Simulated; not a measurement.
# TeO2: relaxing cell and atoms and phonons

The task, for TeO2: 2 runs in a chain (relaxing cell and atoms and phonons).

Program: an electronic-structure code. Level of theory: DFT LDA, scalar-relativistic, plane waves, PAW. These are calculated values, not measurements.

**Measured values to compare with.**

From “Low-temperature aqueous solution growth of the acousto-optic TeO2 single crystals”, 2024, arxiv:2403.00495, for a powder of TeO2: lattice constant a 4.8107 ± 0.0001 Å; lattice constant c 7.6126 ± 0.0001 Å.

The results are compared with them further down.

### 1 Starting point

The structure is tetragonal, space group P4_12_12 (No. 92). The conventional cell has a = 4.796 Å, b = 4.796 Å, c = 7.626 Å, α = 90.00°, β = 90.00°, γ = 90.00°. Te (site symmetry 2) has 4 O at 1.92 to 2.09 Å as nearest neighbours. O (site symmetry 1) has 2 Te at 1.92 to 2.09 Å as nearest neighbours.

Structure file:

```cif
data_structure
_symmetry_space_group_name_H-M 'P 1'
_symmetry_Int_Tables_number 1
_cell_length_a 4.7960
_cell_length_b 4.7960
_cell_length_c 7.6260
_cell_angle_alpha 90.000
_cell_angle_beta 90.000
_cell_angle_gamma 90.000
_cell_volume 175.41
loop_
_atom_site_label
_atom_site_type_symbol
_atom_site_fract_x
_atom_site_fract_y
_atom_site_fract_z
_atom_site_occupancy
Te1 Te 0.02000 0.02000 0.00000 1
Te2 Te 0.48000 0.52000 0.25000 1
Te3 Te 0.98000 0.98000 0.50000 1
Te4 Te 0.52000 0.48000 0.75000 1
O1 O 0.14200 0.26800 0.18200 1
O2 O 0.23200 0.64200 0.43200 1
O3 O 0.85800 0.73200 0.68200 1
O4 O 0.76800 0.35800 0.93200 1
O5 O 0.64200 0.23200 0.56800 1
O6 O 0.73200 0.85800 0.31800 1
O7 O 0.35800 0.76800 0.06800 1
O8 O 0.26800 0.14200 0.81800 1
```

The structure rests on an entry of the Crystallography Open Database; cell or positions may have been set otherwise for this series.

### 2 Relaxing cell and atoms: TeO2, no spin

The input, input.yaml:

```yaml
crystal:
  lattice:
    - [4.796, 0.0, 0.0]
    - [0.0, 4.796, 0.0]
    - [0.0, 0.0, 7.626]
  atoms:
    - { symbol: Te, position: [0.02, 0.02, 0.0] }
    - { symbol: Te, position: [0.48, 0.52, 0.25] }
    - { symbol: Te, position: [0.98, 0.98, 0.5] }
    - { symbol: Te, position: [0.52, 0.48, 0.75] }
    - { symbol: O, position: [0.142, 0.268, 0.182] }
    - { symbol: O, position: [0.232, 0.642, 0.432] }
    - { symbol: O, position: [0.858, 0.732, 0.682] }
    - { symbol: O, position: [0.768, 0.358, 0.932] }
    - { symbol: O, position: [0.642, 0.232, 0.568] }
    - { symbol: O, position: [0.732, 0.858, 0.318] }
    - { symbol: O, position: [0.358, 0.768, 0.068] }
    - { symbol: O, position: [0.268, 0.142, 0.818] }
scf:
  occupations: { method: fixed }
output:
  forces: true
  stress: true
  eigenvalues: true
  write_density: true
  write_potential: true
  elf: true
  volumetric_format: npy
hamiltonian:
  xc: lda
relax:
  f_tol: 0.001
  max_steps: 60
  cell: { stress_tol: 0.03 }
kpoints:
  mp_grid: { grid: [6, 6, 4] }
```

Run with:

```console
$ dft run input.yaml --threads 8 --pin off --max-ram 24576MiB --backend cpu --events-out ev --progress --plain --runs-dir out
```

Log:

```text
Warning: RAYON_NUM_THREADS=8 ignored (pool sized by the plan → 8); use --threads N
Engine: dft, x86_64-unknown-linux-gnu
Pseudopotentials: kind: paw
Pseudopotential: Te, paw, valence charge 16, recommended cutoff 420 eV (normal), Te.paw
Pseudopotential: O, paw, valence charge 6, recommended cutoff 420 eV (normal), O.paw
Functional definition: SPW92
  exchange = slater_x
  correlation = pw_c
Crystal: 12 atoms, lattice volume = 175.410 Å³
Basis set: ecut = 420 eV, 3341 PW (Γ)
Bands: 68, of which v1, the nominal top of the filled ones, is band 56 counted from 1 (55 counted from 0)
Symmetry: 8 space group operations
Space group: P41212 (ITA 92), of the structure as read, at distance tolerance 5.6e-5 Å
k-points: 30 of 144 (time reversal used)
Non-local potential: Te, projectors of the file, l = 0: 2, l = 1: 2, l = 2: 2, l = 3: 2
Non-local potential: O, projectors of the file, l = 0: 2, l = 1: 2, l = 2: 1
PAW form: soft (Blöchl's): semilocal exchange-correlation on the pseudo side does not see the compensation charge
PAW frozen core: Te, regenerated for the run's functional, and the local potential with it (the file was generated under x = pbe(κ = 0.804, μ = 0.2195149727645171), c = pbe(β = 0.06672455060314922))
PAW frozen core: O, regenerated for the run's functional, and the local potential with it (the file was generated under x = pbe(κ = 0.804, μ = 0.2195149727645171), c = pbe(β = 0.06672455060314922))
PAW one-centre angular grid: Te, 590 points (default); XC on 64 Gauss nodes
PAW one-centre angular grid: O, 110 points (default); XC on 64 Gauss nodes
Initial density: superposition of atomic densities (neutral atoms: chi_scale 0, normalization atom), corrected by the library's trained network
Initial wavefunctions: pseudopotential atomic-orbital guess
Functional: x = slater, c = lda
SCF iter   1: F=—  HF=-31742.904454 eV  |F-HF|=—  |Δ(HF+E_count)|=         —  Δρ=1.56e-2  dr2=3.86e-1  ethr=1.77e-3  ⟨swp⟩=5.0  Hψ=7966  notcnv=0  defer=293
preconditioner: auto → Resta (q_TF=auto, 2.532 Å⁻¹)  ε∞=4.8  [insulator: Δε(μ)=2.746 eV  Ē_g=12.220 eV  n_scr=46 (ndim 8)  ℏωp=23.8 eV  f_vac=0.045  ε∞_Penn≈4.8]
SCF iter   2: F=—  HF=-31742.805908 eV  |F-HF|=—  |Δ(HF+E_count)|=   9.85e-2  Δρ=4.33e-3  dr2=1.18e-2  ethr=3.45e-4  ⟨swp⟩=2.0  Hψ=2990  notcnv=0  defer=292
SCF iter   3: F=—  HF=-31742.803088 eV  |F-HF|=—  |Δ(HF+E_count)|=   2.82e-3  Δρ=1.96e-3  dr2=3.63e-3  ethr=1.05e-5  ⟨swp⟩=2.9  Hψ=3495  notcnv=0  defer=298
SCF iter   4: F=—  HF=-31742.802458 eV  |F-HF|=—  |Δ(HF+E_count)|=   6.30e-4  Δρ=6.19e-4  dr2=4.59e-4  ethr=3.24e-6  ⟨swp⟩=1.0  Hψ=1838  notcnv=0  defer=294
SCF iter   5: F=—  HF=-31742.802397 eV  |F-HF|=—  |Δ(HF+E_count)|=   6.11e-5  Δρ=1.05e-4  dr2=2.33e-5  ethr=4.10e-7  ⟨swp⟩=2.0  Hψ=3518  notcnv=0  defer=236
SCF iter   6: F=—  HF=-31742.802512 eV  |F-HF|=—  |Δ(HF+E_count)|=   1.15e-4  Δρ=1.46e-5  dr2=4.73e-7  ethr=2.08e-8  ⟨swp⟩=2.7  Hψ=2867  notcnv=0  defer=227
SCF iter   7: F=-31742.802512 eV  HF=-31742.802512 eV  |F-HF|=5.71e-10  |Δ(HF+E_count)|=   5.33e-9  Δρ=2.28e-6  dr2=1.29e-8  ethr=8.93e-11  ⟨swp⟩=16.6  Hψ=16401  notcnv=0
SCF 1 converged in 7 iterations: F = -31742.802512 eV  dr2 = 1.29e-8
relax step   1: F+E_penalty+E_count = -31742.80251190 eV  Δ(F+E_penalty+E_count) = +0.000e0 eV  max|allowed force component| = 6.442e-1 eV/Å  Δτ_max = 0.0000 Å  P = -4.145 GPa  Ω = 175.410 Å³  (7 SCF iters, dr2 threshold 1.00e-7 eV, accepted)
[... from here on, the SCF cycles and remarks between the steps are left out ...]
relax step   2: F+E_penalty+E_count = -31742.97151977 eV  Δ(F+E_penalty+E_count) = -1.690e-1 eV  max|allowed force component| = 5.320e-1 eV/Å  Δτ_max = 0.1622 Å  P = +7.051 GPa  Ω = 156.766 Å³  energy of the carried Pulay correction = +9.554e-2 eV  (7 SCF iters, dr2 threshold 1.20e-6 eV, accepted)
relax step   3: F+E_penalty+E_count = -31743.12501027 eV  Δ(F+E_penalty+E_count) = -1.535e-1 eV  max|allowed force component| = 1.570e-1 eV/Å  Δτ_max = 0.0778 Å  P = -0.420 GPa  Ω = 168.207 Å³  energy of the carried Pulay correction = +3.568e-2 eV  (6 SCF iters, dr2 threshold 1.20e-6 eV, accepted)
relax step   4: F+E_penalty+E_count = -31743.14924194 eV  Δ(F+E_penalty+E_count) = -2.423e-2 eV  max|allowed force component| = 8.511e-2 eV/Å  Δτ_max = 0.0186 Å  P = +0.331 GPa  Ω = 166.728 Å³  energy of the carried Pulay correction = +4.319e-2 eV  (5 SCF iters, dr2 threshold 1.20e-6 eV, accepted)
relax step   5: F+E_penalty+E_count = -31743.16329494 eV  Δ(F+E_penalty+E_count) = -1.405e-2 eV  max|allowed force component| = 3.824e-2 eV/Å  Δτ_max = 0.0263 Å  P = +0.575 GPa  Ω = 165.796 Å³  energy of the carried Pulay correction = +4.796e-2 eV  (6 SCF iters, dr2 threshold 9.05e-7 eV, accepted)
relax step   6: F+E_penalty+E_count = -31743.16175288 eV  Δ(F+E_penalty+E_count) = +1.542e-3 eV  max|allowed force component| = 1.575e-2 eV/Å  Δτ_max = 0.0049 Å  P = +0.216 GPa  Ω = 166.399 Å³  energy of the carried Pulay correction = +4.487e-2 eV  (5 SCF iters, dr2 threshold 9.77e-7 eV, accepted)
relax step   7: F+E_penalty+E_count = -31743.16199308 eV  Δ(F+E_penalty+E_count) = -2.402e-4 eV  max|allowed force component| = 2.824e-2 eV/Å  Δτ_max = 0.0036 Å  P = -0.037 GPa  Ω = 166.306 Å³  energy of the carried Pulay correction = +4.535e-2 eV  (5 SCF iters, dr2 threshold 1.89e-7 eV, rejected (line search))
relax step   8: F+E_penalty+E_count = -31743.16105087 eV  Δ(F+E_penalty+E_count) = +7.020e-4 eV  max|allowed force component| = 2.663e-3 eV/Å  Δτ_max = 0.0007 Å  P = +0.047 GPa  Ω = 166.568 Å³  energy of the carried Pulay correction = +4.401e-2 eV  (7 SCF iters, accepted)
relax step   9: F+E_penalty+E_count = -31743.16039252 eV  Δ(F+E_penalty+E_count) = +6.584e-4 eV  max|allowed force component| = 7.420e-4 eV/Å  Δτ_max = 0.0015 Å  P = +0.002 GPa  Ω = 166.704 Å³  energy of the carried Pulay correction = +4.331e-2 eV  (5 SCF iters, dr2 threshold 6.11e-9 eV, accepted)
relax step  10: F+E_penalty+E_count = -31743.12925052 eV  Δ(F+E_penalty+E_count) = +3.114e-2 eV  max|allowed force component| = 1.005e-3 eV/Å  Δτ_max = 0.0000 Å  P = -0.319 GPa  Ω = 166.704 Å³  stress off target by 4.25e-1 GPa  SCF on the basis re-selected at this cell (its energy is not comparable with the rows above)  (6 SCF iters)
relax step  11: F+E_penalty+E_count = -31743.13429342 eV  Δ(F+E_penalty+E_count) = -5.043e-3 eV  max|allowed force component| = 3.264e-3 eV/Å  Δτ_max = 0.0067 Å  P = -0.012 GPa  Ω = 165.855 Å³  energy of the carried Pulay correction = +4.152e-3 eV  (5 SCF iters, dr2 threshold 4.51e-7 eV, accepted)
relax step  12: F+E_penalty+E_count = -31743.13431565 eV  Δ(F+E_penalty+E_count) = -2.223e-5 eV  max|allowed force component| = 1.976e-4 eV/Å  Δτ_max = 0.0007 Å  P = -0.000 GPa  Ω = 165.856 Å³  energy of the carried Pulay correction = +4.156e-3 eV  (5 SCF iters, dr2 threshold 6.66e-10 eV, accepted)
relax step  13: F+E_penalty+E_count = -31743.13004438 eV  Δ(F+E_penalty+E_count) = +4.271e-3 eV  max|allowed force component| = 2.340e-4 eV/Å  Δτ_max = 0.0000 Å  P = -0.022 GPa  Ω = 165.856 Å³  stress off target by 2.51e-2 GPa  SCF on the basis re-selected at this cell (its energy is not comparable with the rows above)  (5 SCF iters)
basis re-selected at this cell: Δ(F+E_penalty+E_count) = +4.271e-3 eV, ΔP = -0.022 GPa vs the last step (what re-selecting the basis moved, of the pressure what is left beyond the Pulay correction that the steps carried, after the strain that the cell walked since its last selection, with what the two solves' SCF thresholds leave and, on support functions, any second-order correction that the steps lacked; it is no measure of the basis error at this ecutwfc). This SCF's stress stands 2.51e-2 GPa from its target on what of the cell is left free (relax.cell.stress_tol is 3.00e-2 GPa) and its largest allowed force component is 2.34e-4 eV/Å (relax.f_tol is 1.00e-3 eV/Å): within both
SCF converged after 5 iterations
Free energy (F): -31743.130044 eV
Harris-Foulkes:  -31743.130044 eV  (|F-HF|=1.82e-11)
Internal energy: -31743.130044 eV  (E = F + TS)
E sigma→0 (E₀):  -31743.130044 eV
Fermi energy:    8.753750 eV
--- Per-component energies (eV) ---
  E_band       = -1013.839789
  E_kinetic    = 2129.154499
  E_local      = -7171.385685  (includes V_loc(G=0)·N_el)
  E_nonlocal   = -819.649207
  E_hartree    = 3919.626472
  E_xc         = -1076.281965
  E_vxc        = -1166.585128  (∫ρ·V_xc dr)
  E_paw        = -19217.883063  (= ΣΔE_a)
  E_vpaw       = -1824.646335  (= ΣTr[D̂ρ^β])
  E_aug_tail   = 0.019180  (compensation charges beyond the density's cutoff)
  E_ewald      = -9510.220292
  E_core_change = 3.490017  (= ΣΔE_core)
  E_smearing   = -0.000000  (= −TS)
  E_closure    = 0.000000  (closes the sum)
  Σ components = -31743.130044   (vs F -31743.130044, Δ=0.00e0)
--- Forces (eV/Å), atoms counted from 1 ---
  atom   1  Te    -0.00010651    -0.00010651    -0.00000000
  atom   2  Te     0.00010651    -0.00010651     0.00000000
  atom   3  Te     0.00010651     0.00010651     0.00000000
  atom   4  Te    -0.00010651     0.00010651    -0.00000000
  atom   5  O     -0.00001531     0.00008639     0.00023402
  atom   6  O     -0.00008639    -0.00001531     0.00023402
  atom   7  O      0.00001531    -0.00008639     0.00023402
  atom   8  O      0.00008639     0.00001531     0.00023402
  atom   9  O     -0.00001531    -0.00008639    -0.00023402
  atom  10  O     -0.00008639     0.00001531    -0.00023402
  atom  11  O      0.00001531     0.00008639    -0.00023402
  atom  12  O      0.00008639    -0.00001531    -0.00023402
  max |Σ_I F_I| component: 5.33e-17 eV/Å
--- Stress (GPa, compression-positive) ---
       -0.020736       0.000000      -0.000000
        0.000000      -0.020736       0.000000
       -0.000000       0.000000      -0.025098
  P = ⅓ Tr σ = -0.0222 GPa (-0.222 kbar)
--- Band table (eV; the first three rows and the last of 30) ---
  k-point 0: bands = ["-28.5148", "-28.4950", "-28.4950", "-28.4933", "-28.4590", "-28.4581", "-28.4555", "-28.4555", "-28.4196", "-28.4192", "-28.4116", "-28.4116", "-28.3589", "-28.3554", "-28.3554", "-28.3532", "-28.3243", "-28.3138", "-28.3138", "-28.3122", "-11.1489", "-9.8119", "-9.8119", "-8.4391", "-8.4391", "-8.3765", "-8.3480", "-8.2255", "-3.1845", "-1.8272", "-1.8272", "1.8919", "2.4607", "3.2234", "3.4649", "3.4649", "3.7316", "3.8551", "4.2187", "4.2187", "5.3872", "5.4864", "5.5764", "5.5764", "5.8821", "6.5881", "6.5881", "6.7266", "6.9172", "7.2205", "7.4383", "7.4383", "7.6527", "7.6527", "8.0196", "8.2733", "11.9770", "13.0504", "13.0504", "13.5369", "14.2009", "14.2009", "14.5217", "15.0410", "15.3010", "15.3010", "15.8191", "16.5878"]
[... 3 lines left out ...]
--- Relaxed structure (11 steps of the walk, 10 accepted, 2 SCFs on fresh bases) ---
  F+E_penalty+E_count = -31743.13004438 eV   max|allowed force component| = 2.340e-4 eV/Å   (the final SCF, on the basis selected at the relaxed cell)
  cell:  # Å, volume = 165.8558 Å³
    - [4.74302044897327, 2.763860302766604e-33, 5.89372946755665e-18]
    - [8.044071030440117e-34, 4.74302044897327, -6.517767670374026e-33]
    - [9.371472251790454e-18, -1.0888485548863576e-32, 7.372598591384201]
  atoms:
    - { symbol: Te, position: [0.012891523318365175, 0.01289152331836518, 4.344905430956282e-19] }
    - { symbol: Te, position: [0.4871084766816347, 0.5128915233183652, 0.25] }
    - { symbol: Te, position: [0.9871084766816348, 0.9871084766816348, 0.5] }
    - { symbol: Te, position: [0.5128915233183652, 0.4871084766816347, 0.7500000000000001] }
    - { symbol: O, position: [0.13964188681667491, 0.24813763062224464, 0.19358691172623416] }
    - { symbol: O, position: [0.25186236937775536, 0.6396418868166749, 0.4435869117262342] }
    - { symbol: O, position: [0.8603581131833251, 0.7518623693777554, 0.6935869117262343] }
    - { symbol: O, position: [0.7481376306222446, 0.36035811318332506, 0.9435869117262344] }
    - { symbol: O, position: [0.6396418868166749, 0.25186236937775536, 0.5564130882737659] }
    - { symbol: O, position: [0.7518623693777554, 0.8603581131833251, 0.30641308827376584] }
    - { symbol: O, position: [0.360358113183325, 0.7481376306222446, 0.05641308827376583] }
    - { symbol: O, position: [0.24813763062224464, 0.13964188681667491, 0.8064130882737659] }
```

Run time: 52 s. Hardware: 8 threads of Intel Xeon Platinum 8488C (Sapphire Rapids), shared host; peak memory 0.97 GiB.

The steps of the relaxation:

```csv
step,E - E(step 1) (eV/cell),largest force component (eV/Å),pressure (GPa),volume (Å³)
1,0.0000,0.6442,-4.14,175.41
2,-0.1690,0.5320,7.05,156.77
3,-0.3225,0.1570,-0.42,168.21
4,-0.3467,0.0851,0.33,166.73
5,-0.3608,0.0382,0.58,165.80
6,-0.3592,0.0158,0.22,166.40
7,-0.3595,0.0282,-0.04,166.31
8,-0.3585,0.0027,0.05,166.57
9,-0.3579,0.0007,0.00,166.70
10,-0.3267,0.0010,-0.32,166.70
11,-0.3318,0.0033,-0.01,165.85
12,-0.3318,0.0002,0.00,165.86
13,-0.3275,0.0002,-0.02,165.86
```

Step 1 is the start. Steps 10, 13 each repeat the geometry before them on a plane-wave basis chosen anew, so the energy can jump there without any move. Step 7 was tried and not accepted.

|  | before | after | change |
| --- | --- | --- | --- |
| a (Å) | 4.796 | 4.743 | -1.1 % |
| b (Å) | 4.796 | 4.743 | -1.1 % |
| c (Å) | 7.626 | 7.373 | -3.3 % |
| volume (Å³/atom) | 14.62 | 13.82 | -5.4 % |
| shortest distance (Å) | 1.919 | 1.909 | -0.5 % |
| space group (0.01 Å) | P4_12_12 | P4_12_12 | same |

Forces and stress were held to the start's 8 operations: a distortion of lower symmetry was not tested.

Density in a lattice plane of the grid's cell (edges 4.74 and 7.37 Å, at 0.013 of the third edge), which holds Te.

Ten even steps from ' ' (0.03 e/Å³) to '@' (16.74 e/Å³):
```
++==..                        --
..                              
                                
        ..                      
                                
                                
                                
..                              
++--                        ..==
@@++..                      ::##
++--                        ..==
..                              
                                
                                
                                
                                
                                
..                              
++==..                        --
@@%%--                      ..**
```
Columns run along the first of these edges and rows up along the second, over one cell in 16 and 20 even steps from the bottom left corner. Atoms in the plane (fractional): Te at (0.01, 0.00), Te at (0.99, 0.50).

ELF in the same plane.

Values, 12 rows by 8 columns:
```
0.26 0.33 0.42 0.21 0.03 0.03 0.34 0.53
0.22 0.54 0.79 0.77 0.15 0.01 0.05 0.19
0.07 0.52 0.83 0.71 0.07 0.02 0.09 0.14
0.22 0.17 0.22 0.11 0.03 0.07 0.09 0.22
0.29 0.57 0.38 0.03 0.19 0.29 0.19 0.32
0.01 0.42 0.61 0.03 0.11 0.17 0.20 0.16
0.29 0.56 0.40 0.02 0.03 0.13 0.33 0.32
0.21 0.19 0.06 0.01 0.10 0.67 0.75 0.43
0.07 0.25 0.19 0.02 0.05 0.62 0.77 0.38
0.22 0.31 0.15 0.04 0.02 0.08 0.16 0.16
0.26 0.32 0.17 0.15 0.10 0.02 0.37 0.55
0.02 0.13 0.20 0.09 0.05 0.04 0.54 0.38
```
Columns run along the first of these edges and rows up along the second, over one cell in 8 and 12 even steps from the bottom left corner. Atoms in the plane (fractional): Te at (0.01, 0.00), Te at (0.99, 0.50).

Both are smooth fields of the valence electrons: close to the nuclei they are not physical.

The highest ELF values outside the cores: 0.87 beside O, off the lines to its neighbours, 0.6 Å from O; 0.85 in the shell around O, 0.6 Å from O; 0.78 beside Te, off the lines to its neighbours, 1.2 Å from Te.

[end of part 1 of 2]
